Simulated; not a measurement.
# Ba7Al10: a trial structure relaxed, part 2 of 2

Aim: relax Ba7Al10 from this start, structure listed in a database for this formula (R-3m, No. 166), and see where it ends.

DFT PBE, scalar-relativistic, plane waves, PAW. The steps go on from the part before.

## 3. Full relaxation

The input, input.yaml:

```yaml
crystal:
  lattice:
    - [3.0335425644, 1.7514166162, 16.52142798]
    - [-3.0335425644, 1.7514166162, 16.52142798]
    - [0.0, -3.5028332323, 16.52142798]
  atoms:
    - { symbol: Ba, position: [0.87073433, 0.87073433, 0.87073433] }
    - { symbol: Ba, position: [0.12926567, 0.12926567, 0.12926567] }
    - { symbol: Ba, position: [0.94693845, 0.94693845, 0.94693845] }
    - { symbol: Ba, position: [0.05306155, 0.05306155, 0.05306155] }
    - { symbol: Ba, position: [0.5, 0.5, 0.5] }
    - { symbol: Ba, position: [0.64014436, 0.64014436, 0.64014436] }
    - { symbol: Ba, position: [0.35985564, 0.35985564, 0.35985564] }
    - { symbol: Al, position: [0.71684714, 0.71684714, 0.71684714] }
    - { symbol: Al, position: [0.28315286, 0.28315286, 0.28315286] }
    - { symbol: Al, position: [0.79847231, 0.79847231, 0.79847231] }
    - { symbol: Al, position: [0.20152769, 0.20152769, 0.20152769] }
    - { symbol: Al, position: [0.89249898, 0.41677118, 0.41677117] }
    - { symbol: Al, position: [0.41677118, 0.41677117, 0.89249898] }
    - { symbol: Al, position: [0.41677117, 0.89249898, 0.41677118] }
    - { symbol: Al, position: [0.10750102, 0.58322882, 0.58322883] }
    - { symbol: Al, position: [0.58322882, 0.58322883, 0.10750102] }
    - { symbol: Al, position: [0.58322883, 0.10750102, 0.58322882] }
basis:
  ecutwfc: 420
kpoints:
  mp_grid: { grid: [6, 6, 6] }
hamiltonian:
  xc: pbe
scf:
  occupations: { method: gaussian, width: 0.1 }
output:
  forces: true
  stress: true
  eigenvalues: true
relax:
  adjacent_minimum: "off"
  f_tol: 0.01
  max_steps: 80
  cell: { stress_tol: 0.05 }
```

The run is started by

```
dft run input.yaml --threads 4 --pin off --max-ram 10240MiB --backend cpu --events-out ev --progress --plain --runs-dir out
```

The log of the run:

```text
Warning: RAYON_NUM_THREADS=4 ignored (pool sized by the plan → 4); use --threads N
basis.fft_grid_basis auto: the FFT boxes are laid along the combinations [[1, 0, -1], [0, 1, -1], [0, 0, 1]] of the cell's own vectors, 6.067, 6.067 and 16.889 Å long. The dense box has 45×45×120 points. Along the cell's own vectors, as sized, it would have 120×120×120, 7.11 times as many. Of the 12 symmetry operations that the crystal satisfies within crystal.symmetry.tolerance (time reversal apart; of a slab, those that keep its plane) the dense box along the cell's own vectors carries 12, and the one as laid loses 8 of those. basis.fft_grid_basis: typed keeps the cell's own vectors: state it where this run's energies or levels are differenced outside the engine with another run's, or held beside a run that keeps those vectors.
Engine: dft, x86_64-unknown-linux-gnu
Pseudopotentials: kind: paw
Pseudopotential: Ba, paw, valence charge 10, recommended cutoff 420 eV (normal), Ba.paw
Pseudopotential: Al, paw, valence charge 3, recommended cutoff 420 eV (normal), Al.paw
Functional definition: PBE
  parameter kappa = 0.804
  parameter beta = 0.06672455060314922
  exchange = pbe_x(kappa = kappa, mu = beta*pi^2/3)
  correlation = pbe_c(beta = beta)
Crystal: 17 atoms, lattice volume = 526.670 Å³
Basis set: ecut = 420 eV, 10297 PW (Γ), FFT grids on a1−a3, a2−a3, a3, exchange–correlation on 90×90×240 points (8 copies of the dense FFT grid, shifted against one another)
Bands: 67, of which v1, the nominal top of the filled ones, is band 50 counted from 1 (49 counted from 0)
Symmetry: 12 space group operations
Space group: R-3m (ITA 166), of the structure as read, at distance tolerance 8.1e-5 Å
k-points: 32 of 216
Non-local potential: Ba, projectors of the file, l = 0: 3, l = 1: 2, l = 2: 2, l = 3: 2
Non-local potential: Al, projectors of the file, l = 0: 2, l = 1: 2, l = 2: 1
PAW form: soft (Blöchl's): semilocal exchange-correlation on the pseudo side does not see the compensation charge
PAW one-centre angular grid: Ba, 194 points (default); XC on 64 Gauss nodes
PAW one-centre angular grid: Al, 110 points (default); XC on 64 Gauss nodes
Initial density: superposition of atomic densities (neutral atoms: chi_scale 0, normalization atom), corrected by the library's trained network
Initial wavefunctions: pseudopotential atomic-orbital guess
Functional: x = pbe(κ = 0.804, μ = 0.2195149727645171), c = pbe(β = 0.06672455060314922)
SCF iter   1: F=—  HF=-47026.074865 eV  |F-HF|=—  |Δ(HF+E_count)|=         —  Δρ=1.72e-3  dr2=2.03e-1  ethr=1.77e-3  ⟨swp⟩=14.8  Hψ=15928  notcnv=0
preconditioner: auto → Kerker (q_TF=auto, 2.068 Å⁻¹)  [metal: Δε(μ)=0.016 eV  Ē_g=9.395 eV  σ=0.100 eV  W_gap=0.09  n_scr=64 (ndim 8)  ℏωp=15.0 eV  f_vac=0.000  D(μ)=6.00/eV (n_scr^D=30)]
SCF iter   2: F=—  HF=-47026.065989 eV  |F-HF|=—  |Δ(HF+E_count)|=   8.88e-3  Δρ=1.09e-3  dr2=7.52e-2  ethr=2.03e-4  ⟨swp⟩=1.0  Hψ=2496  notcnv=0
SCF iter   3: F=—  HF=-47026.060758 eV  |F-HF|=—  |Δ(HF+E_count)|=   5.23e-3  Δρ=2.37e-4  dr2=1.10e-3  ethr=7.52e-5  ⟨swp⟩=2.0  Hψ=2141  notcnv=0
SCF iter   4: F=—  HF=-47026.060652 eV  |F-HF|=—  |Δ(HF+E_count)|=   1.07e-4  Δρ=7.26e-5  dr2=1.01e-4  ethr=1.10e-6  ⟨swp⟩=2.4  Hψ=2954  notcnv=0
SCF iter   5: F=—  HF=-47026.060643 eV  |F-HF|=—  |Δ(HF+E_count)|=   8.85e-6  Δρ=1.89e-5  dr2=5.55e-6  ethr=1.01e-7  ⟨swp⟩=2.0  Hψ=2632  notcnv=0
SCF iter   6: F=—  HF=-47026.060767 eV  |F-HF|=—  |Δ(HF+E_count)|=   1.24e-4  Δρ=4.20e-6  dr2=1.68e-7  ethr=5.55e-9  ⟨swp⟩=2.7  Hψ=3402  notcnv=0
SCF iter   7: F=-47026.060767 eV  HF=-47026.060767 eV  |F-HF|=6.36e-9  |Δ(HF+E_count)|=   2.07e-9  Δρ=9.31e-7  dr2=1.37e-8  ethr=1.00e-10  ⟨swp⟩=13.1  Hψ=11763  notcnv=0
SCF 1 converged in 7 iterations: F = -47026.060767 eV  dr2 = 1.37e-8
relax step   1: F+E_penalty+E_count = -47026.06076670 eV  Δ(F+E_penalty+E_count) = +0.000e0 eV  max|allowed force component| = 1.441e-1 eV/Å  Δτ_max = 0.0000 Å  P = -0.235 GPa  Ω = 526.670 Å³  (7 SCF iters, dr2 threshold 1.00e-7 eV, accepted)
Crystal: 17 atoms, lattice volume = 521.800 Å³
Basis set: ecut = 420 eV, 10195 PW (Γ), FFT grids on a1−a3, a2−a3, a3, exchange–correlation on 90×90×240 points (8 copies of the dense FFT grid, shifted against one another)
Initial density: handed on by an earlier stage of this run
Initial wavefunctions: those handed on with the density
iter 1 solved again at ethr=7.58e-6 eV; its pass at ethr=3.10e-3 eV (dr2=7.58e-3 eV) is discarded
SCF iter   1: F=—  HF=-47026.079274 eV  |F-HF|=—  |Δ(HF+E_count)|=         —  Δρ=6.25e-4  dr2=9.21e-3  ethr=7.58e-6  ⟨swp⟩=2.8  Hψ=10632  notcnv=0
preconditioner: auto → Kerker (q_TF=auto, 2.072 Å⁻¹)  [metal: Δε(μ)=0.019 eV  Ē_g=9.399 eV  σ=0.100 eV  W_gap=0.11  n_scr=64 (ndim 8)  ℏωp=15.1 eV  f_vac=0.000  D(μ)=6.14/eV (n_scr^D=30)]
SCF iter   2: F=—  HF=-47026.077991 eV  |F-HF|=—  |Δ(HF+E_count)|=   1.28e-3  Δρ=3.77e-4  dr2=3.60e-3  ethr=7.58e-6  ⟨swp⟩=1.0  Hψ=2144  notcnv=0
SCF iter   3: F=—  HF=-47026.077269 eV  |F-HF|=—  |Δ(HF+E_count)|=   7.23e-4  Δρ=5.53e-5  dr2=9.05e-5  ethr=3.60e-6  ⟨swp⟩=2.0  Hψ=2762  notcnv=0
SCF iter   4: F=—  HF=-47026.077385 eV  |F-HF|=—  |Δ(HF+E_count)|=   1.16e-4  Δρ=1.32e-5  dr2=4.59e-6  ethr=9.05e-8  ⟨swp⟩=2.1  Hψ=2737  notcnv=0
SCF iter   5: F=-47026.077384 eV  HF=-47026.077384 eV  |F-HF|=6.64e-8  |Δ(HF+E_count)|=   6.48e-7  Δρ=3.59e-6  dr2=1.76e-7  ethr=1.30e-9  ⟨swp⟩=9.4  Hψ=10435  notcnv=0
SCF 2 converged in 5 iterations: F = -47026.077384 eV  dr2 = 1.76e-7
relax step   2: F+E_penalty+E_count = -47026.07738404 eV  Δ(F+E_penalty+E_count) = -1.662e-2 eV  max|allowed force component| = 1.657e-2 eV/Å  Δτ_max = 0.0318 Å  P = -0.014 GPa  Ω = 521.800 Å³  energy of the carried Pulay correction = +6.130e-4 eV  (5 SCF iters, dr2 threshold 1.30e-6 eV, accepted)
Crystal: 17 atoms, lattice volume = 521.386 Å³
Basis set: ecut = 420 eV, 10183 PW (Γ), FFT grids on a1−a3, a2−a3, a3, exchange–correlation on 90×90×240 points (8 copies of the dense FFT grid, shifted against one another)
iter 1 solved again at ethr=2.89e-6 eV; its pass at ethr=3.10e-3 eV (dr2=2.89e-3 eV) is discarded
SCF iter   1: F=—  HF=-47026.077817 eV  |F-HF|=—  |Δ(HF+E_count)|=         —  Δρ=1.64e-4  dr2=3.01e-3  ethr=2.89e-6  ⟨swp⟩=2.1  Hψ=9084  notcnv=0
preconditioner: auto → Kerker (q_TF=auto, 2.072 Å⁻¹)  [metal: Δε(μ)=0.009 eV  Ē_g=9.399 eV  σ=0.100 eV  W_gap=0.05  n_scr=64 (ndim 8)  ℏωp=15.1 eV  f_vac=0.000  D(μ)=6.32/eV (n_scr^D=30)]
SCF iter   2: F=—  HF=-47026.077739 eV  |F-HF|=—  |Δ(HF+E_count)|=   7.82e-5  Δρ=9.93e-5  dr2=1.12e-3  ethr=2.89e-6  ⟨swp⟩=1.0  Hψ=2144  notcnv=0
SCF iter   3: F=—  HF=-47026.077682 eV  |F-HF|=—  |Δ(HF+E_count)|=   5.63e-5  Δρ=1.47e-5  dr2=2.92e-6  ethr=1.12e-6  ⟨swp⟩=1.0  Hψ=2145  notcnv=0
SCF iter   4: F=—  HF=-47026.077799 eV  |F-HF|=—  |Δ(HF+E_count)|=   1.16e-4  Δρ=5.93e-6  dr2=5.34e-7  ethr=2.92e-9  ⟨swp⟩=2.5  Hψ=3483  notcnv=0
SCF iter   5: F=—  HF=-47026.077799 eV  |F-HF|=—  |Δ(HF+E_count)|=   4.68e-8  Δρ=1.44e-6  dr2=4.75e-8  ethr=5.34e-10  ⟨swp⟩=2.0  Hψ=2743  notcnv=0
SCF iter   6: F=-47026.077799 eV  HF=-47026.077799 eV  |F-HF|=1.38e-9  |Δ(HF+E_count)|=   3.41e-9  Δρ=4.93e-7  dr2=3.84e-9  ethr=1.72e-11  ⟨swp⟩=7.6  Hψ=9295  notcnv=0
SCF 3 converged in 6 iterations: F = -47026.077799 eV  dr2 = 3.84e-9
relax step   3: F+E_penalty+E_count = -47026.07779880 eV  Δ(F+E_penalty+E_count) = -4.148e-4 eV  max|allowed force component| = 5.323e-3 eV/Å  Δτ_max = 0.0066 Å  P = +0.000 GPa  Ω = 521.386 Å³  energy of the carried Pulay correction = +6.653e-4 eV  (6 SCF iters, dr2 threshold 1.72e-8 eV, accepted)
Initial wavefunctions: pseudopotential atomic-orbital guess (no wavefunctions were taken with the density)
iter 1 solved again at ethr=8.78e-8 eV; its pass at ethr=3.10e-3 eV (dr2=8.78e-5 eV) is discarded
SCF iter   1: F=—  HF=-47026.077030 eV  |F-HF|=—  |Δ(HF+E_count)|=         —  Δρ=5.35e-6  dr2=3.56e-8  ethr=8.78e-8  ⟨swp⟩=4.1  Hψ=21144  notcnv=0
preconditioner: auto → Kerker (q_TF=auto, 2.072 Å⁻¹)  [metal: Δε(μ)=0.012 eV  Ē_g=9.399 eV  σ=0.100 eV  W_gap=0.07  n_scr=64 (ndim 8)  ℏωp=15.1 eV  f_vac=0.000  D(μ)=6.25/eV (n_scr^D=30)]
SCF iter   2: F=—  HF=-47026.077146 eV  |F-HF|=—  |Δ(HF+E_count)|=   1.17e-4  Δρ=2.84e-6  dr2=6.10e-9  ethr=3.56e-11  ⟨swp⟩=3.1  Hψ=5295  notcnv=0
SCF iter   3: F=—  HF=-47026.077146 eV  |F-HF|=—  |Δ(HF+E_count)|=   7.19e-8  Δρ=9.71e-7  dr2=1.47e-9  ethr=6.10e-12  ⟨swp⟩=2.0  Hψ=2856  notcnv=0
SCF iter   4: F=—  HF=-47026.077146 eV  |F-HF|=—  |Δ(HF+E_count)|=   9.01e-9  Δρ=1.15e-7  dr2=2.39e-10  ethr=1.47e-12  ⟨swp⟩=2.0  Hψ=2856  notcnv=0
SCF iter   5: F=-47026.077146 eV  HF=-47026.077146 eV  |F-HF|=0.00e0  |Δ(HF+E_count)|=  7.28e-12  Δρ=3.01e-8  dr2=9.77e-12  ethr=1.00e-12  ⟨swp⟩=9.4  Hψ=9248  notcnv=0
SCF 4 converged in 5 iterations: F = -47026.077146 eV  dr2 = 9.77e-12
relax step   4: F+E_penalty+E_count = -47026.07714637 eV  Δ(F+E_penalty+E_count) = +6.524e-4 eV  max|allowed force component| = 5.310e-3 eV/Å  Δτ_max = 0.0000 Å  P = -0.002 GPa  Ω = 521.386 Å³  stress off target by 1.34e-2 GPa  SCF on the basis re-selected at this cell (its energy is not comparable with the rows above)  (5 SCF iters)
basis re-selected at this cell: Δ(F+E_penalty+E_count) = +6.524e-4 eV, ΔP = -0.002 GPa vs the last step (what re-selecting the basis moved, of the pressure what is left beyond the Pulay correction that the steps carried, after the strain that the cell walked since its last selection, with what the two solves' SCF thresholds leave and, on support functions, any second-order correction that the steps lacked; it is no measure of the basis error at this ecutwfc). This SCF's stress stands 1.34e-2 GPa from its target on what of the cell is left free (relax.cell.stress_tol is 5.00e-2 GPa) and its largest allowed force component is 5.31e-3 eV/Å (relax.f_tol is 1.00e-2 eV/Å): within both
SCF converged after 5 iterations
Free energy (F): -47026.077146 eV
Harris-Foulkes:  -47026.077146 eV  (|F-HF|=0.00e0)
Internal energy: -47026.045900 eV  (E = F + TS)
E sigma→0 (E₀):  -47026.061523 eV
Entropy (-TS):   -0.031246 eV (-1.838 meV/atom)
Fermi energy:    7.372445 eV
--- Per-component energies (eV) ---
  E_band       = -344.833163
  E_kinetic    = 1393.094949
  E_local      = -2269.481058  (includes V_loc(G=0)·N_el)
  E_nonlocal   = 506.063423
  E_hartree    = 770.947237
  E_xc         = -1565.740124
  E_vxc        = -1228.798352  (∫ρ·V_xc dr)
  E_paw        = -41254.992711  (= ΣΔE_a)
  E_vpaw       = -287.606564  (= ΣTr[D̂ρ^β])
  E_aug_tail   = -0.000033  (compensation charges beyond the density's cutoff)
  E_ewald      = -4605.937584
  E_smearing   = -0.031246  (= −TS)
  E_closure    = -0.000000  (closes the sum)
  Σ components = -47026.077146   (vs F -47026.077146, Δ=0.00e0)
--- Forces (eV/Å), atoms counted from 1 ---
  atom   1  Ba    -0.00000000    -0.00000000    -0.00256692
  atom   2  Ba     0.00000000     0.00000000     0.00256692
  atom   3  Ba    -0.00000000     0.00000000     0.00320250
  atom   4  Ba     0.00000000    -0.00000000    -0.00320250
  atom   5  Ba     0.00000000     0.00000000     0.00000000
  atom   6  Ba     0.00000000    -0.00000000    -0.00530982
  atom   7  Ba    -0.00000000     0.00000000     0.00530982
  atom   8  Al    -0.00000000    -0.00000000    -0.00134740
  atom   9  Al     0.00000000     0.00000000     0.00134740
  atom  10  Al    -0.00000000    -0.00000000    -0.00206213
  atom  11  Al     0.00000000     0.00000000     0.00206213
  atom  12  Al     0.00098929     0.00057117    -0.00051407
  atom  13  Al    -0.00000000    -0.00114234    -0.00051407
  atom  14  Al    -0.00098929     0.00057117    -0.00051407
  atom  15  Al    -0.00098929    -0.00057117     0.00051407
  atom  16  Al     0.00000000     0.00114234     0.00051407
  atom  17  Al     0.00098929    -0.00057117     0.00051407
  max |Σ_I F_I| component: 3.36e-18 eV/Å
--- Stress (GPa, compression-positive) ---
        0.003863       0.000000       0.000000
        0.000000       0.003863      -0.000000
        0.000000      -0.000000      -0.013438
  P = ⅓ Tr σ = -0.0019 GPa (-0.019 kbar)
--- Band table (eV; the first three rows and the last of 32) ---
  k-point 0: bands = ["-21.3233", "-21.0835", "-21.0565", "-20.6540", "-20.6530", "-20.4294", "-20.4290", "-6.6208", "-6.6208", "-6.5678", "-6.5678", "-6.5053", "-6.5008", "-6.5008", "-6.3212", "-6.2396", "-6.2156", "-6.1863", "-5.8716", "-5.8716", "-5.8203", "-5.8203", "-5.7647", "-5.7647", "-5.6773", "-5.6773", "-5.6360", "-5.5706", "-0.3746", "-0.2373", "2.0919", "2.4664", "3.4551", "3.4836", "3.9324", "3.9324", "3.9750", "3.9750", "4.6833", "5.4664", "5.9140", "5.9140", "5.9213", "5.9213", "6.0264", "6.0264", "6.1945", "6.1945", "6.2892", "6.7714", "7.3375", "7.6016", "7.6016", "7.9628", "7.9628", "8.1352", "8.1352", "8.2648", "8.8988", "9.4871", "9.4871", "9.6096", "9.8792", "9.9397", "9.9397", "10.2872", "10.3349"]
  k-point 1: bands = ["-21.3224", "-21.0783", "-21.0542", "-20.6579", "-20.6570", "-20.4298", "-20.4295", "-6.6374", "-6.6320", "-6.5957", "-6.5783", "-6.5276", "-6.5208", "-6.5128", "-6.2824", "-6.2407", "-6.2254", "-6.1956", "-5.8531", "-5.8526", "-5.8395", "-5.8022", "-5.7551", "-5.7423", "-5.7231", "-5.6745", "-5.6001", "-5.5674", "-0.2274", "-0.1161", "2.2396", "2.5386", "2.6960", "2.7373", "3.9165", "3.9578", "4.2940", "4.6037", "5.1666", "5.5052", "5.7518", "5.7702", "6.0253", "6.0530", "6.0789", "6.1071", "6.1818", "6.3554", "6.3611", "6.9475", "7.4267", "7.6518", "7.7101", "7.9124", "8.0560", "8.1637", "8.2492", "8.7838", "9.1304", "9.2184", "9.2795", "9.4508", "9.5828", "9.7662", "9.8480", "10.0232", "10.1004"]
  k-point 2: bands = ["-21.3204", "-21.0665", "-21.0506", "-20.6658", "-20.6651", "-20.4313", "-20.4297", "-6.6746", "-6.6537", "-6.6431", "-6.6092", "-6.5466", "-6.5391", "-6.5235", "-6.3485", "-6.2838", "-6.1802", "-6.1281", "-5.8727", "-5.8254", "-5.8225", "-5.7764", "-5.7700", "-5.7354", "-5.7012", "-5.6660", "-5.5686", "-5.5606", "0.1335", "0.1921", "1.9222", "1.9348", "2.5548", "2.6921", "3.8867", "3.9262", "4.4097", "4.7966", "5.3503", "5.4117", "5.5015", "5.6090", "6.3766", "6.4609", "6.4919", "6.6231", "6.6802", "6.7616", "6.7984", "7.0753", "7.3857", "7.8355", "7.9208", "8.0645", "8.1530", "8.3001", "8.5616", "8.7278", "8.9600", "9.0094", "9.0421", "9.1619", "9.3917", "9.3958", "9.6283", "9.6493", "9.7880"]
  k-point 31: bands = ["-21.3233", "-21.0835", "-21.0565", "-20.6541", "-20.6530", "-20.4294", "-20.4290", "-6.6210", "-6.6210", "-6.5673", "-6.5673", "-6.5054", "-6.5012", "-6.5012", "-6.3183", "-6.2393", "-6.2200", "-6.1864", "-5.8607", "-5.8607", "-5.8390", "-5.8390", "-5.7547", "-5.7547", "-5.6795", "-5.6795", "-5.6243", "-5.5810", "-0.3362", "-0.2804", "2.2248", "2.3165", "3.4044", "3.5367", "3.9129", "3.9129", "3.9974", "3.9974", "4.9976", "5.0821", "5.8308", "5.8308", "5.9753", "5.9753", "5.9892", "5.9892", "6.2453", "6.2880", "6.2880", "6.7277", "7.5145", "7.5145", "7.9686", "7.9686", "8.0240", "8.1909", "8.2073", "8.2073", "8.5233", "9.0813", "9.5781", "9.5781", "9.6552", "9.6552", "10.0293", "10.2711", "10.3434"]
--- Relaxed structure (3 steps of the walk, 3 accepted, 1 SCFs on fresh bases) ---
  F+E_penalty+E_count = -47026.07714637 eV   max|allowed force component| = 5.310e-3 eV/Å   (the final SCF, on the basis selected at the relaxed cell)
  cell:  # Å, volume = 521.3862 Å³
    - [3.02898583439227, 1.7487857868744856, 16.404932793571238]
    - [-3.02898583439227, 1.7487857868744856, 16.404932793571238]
    - [3.3228857997869235e-34, -3.497571573699327, 16.404932793576535]
  atoms:
    - { symbol: Ba, position: [0.8709064981390648, 0.8709064981390648, 0.8709064981390651] }
    - { symbol: Ba, position: [0.12909350186093488, 0.12909350186093488, 0.12909350186093485] }
    - { symbol: Ba, position: [0.946856318689722, 0.946856318689722, 0.946856318689722] }
    - { symbol: Ba, position: [0.05314368131027796, 0.05314368131027796, 0.05314368131027797] }
    - { symbol: Ba, position: [0.4999999999999999, 0.4999999999999999, 0.4999999999999999] }
    - { symbol: Ba, position: [0.6400959874782364, 0.6400959874782364, 0.6400959874782363] }
    - { symbol: Ba, position: [0.35990401252176357, 0.35990401252176357, 0.3599040125217635] }
    - { symbol: Al, position: [0.7162078907340781, 0.7162078907340781, 0.7162078907340781] }
    - { symbol: Al, position: [0.2837921092659219, 0.2837921092659219, 0.2837921092659219] }
    - { symbol: Al, position: [0.7991177780113038, 0.7991177780113038, 0.7991177780113037] }
    - { symbol: Al, position: [0.20088222198869599, 0.20088222198869599, 0.20088222198869596] }
    - { symbol: Al, position: [0.8910164116471991, 0.4174556829179383, 0.4174556829179385] }
    - { symbol: Al, position: [0.41745568291793833, 0.41745568291793833, 0.8910164116471991] }
    - { symbol: Al, position: [0.4174556829179383, 0.8910164116471991, 0.4174556829179385] }
    - { symbol: Al, position: [0.10898358835280064, 0.5825443170820614, 0.5825443170820614] }
    - { symbol: Al, position: [0.5825443170820614, 0.5825443170820614, 0.10898358835280086] }
    - { symbol: Al, position: [0.5825443170820614, 0.10898358835280064, 0.5825443170820614] }
```

It took 42 s on 4 threads of Intel Xeon 6975P-C (Granite Rapids), shared host; peak memory 1.8 GiB.

The steps of the relaxation:

| step | energy from step 1 (eV/cell) | largest force component (eV/Å) | pressure (GPa) | volume (Å³) |
| --- | --- | --- | --- | --- |
| 1 | 0.0000 | 0.1441 | -0.24 | 526.67 |
| 2 | -0.0166 | 0.0166 | -0.01 | 521.80 |
| 3 | -0.0170 | 0.0053 | 0.00 | 521.39 |
| 4 | -0.0164 | 0.0053 | 0.00 | 521.39 |

Step 1 is the start. Step 4 repeats the geometry before it on a plane-wave basis chosen anew for that cell, so its energy need not be comparable with the rows above.

|  | before | after | change |
| --- | --- | --- | --- |
| a (Å) | 16.889 | 16.774 | -0.7 % |
| b (Å) | 16.889 | 16.774 | -0.7 % |
| c (Å) | 16.889 | 16.774 | -0.7 % |
| α (°) | 20.70 | 20.81 | +0.5 % |
| β (°) | 20.70 | 20.81 | +0.5 % |
| γ (°) | 20.70 | 20.81 | +0.5 % |
| volume (Å³/atom) | 30.98 | 30.67 | -1.0 % |
| shortest distance (Å) | 2.720 | 2.735 | +0.5 % |
| space group (0.01 Å) | R-3m | R-3m | same |

Forces and stress were held to the start's 12 operations: a distortion of lower symmetry was not tested.

## 4. Results

What follows sums up all 2 parts. Changes of volume or cell count from the first structure of part 1.

Formation energies count from the elements, computed with the same settings in runs not shown here.

```
                          quantity                                                                        value
               cell (conventional)  a = 6.058 Å, b = 6.058 Å, c = 49.215 Å, α = 90.00°, β = 90.00°, γ = 120.00°
                       space group                                                               R-3m (No. 166)
                            volume                                                                30.67 Å³/atom
                   gap on the mesh                                                                 none (metal)
formation energy from the elements                                                               -0.250 eV/atom
```

What this shows: The space group stayed R-3m, and from the first guess the volume went from 30.98 to 30.67 Å³/atom. With -0.25 eV/atom it lies under the elements, which doesn't yet make it stable against other compounds of them.
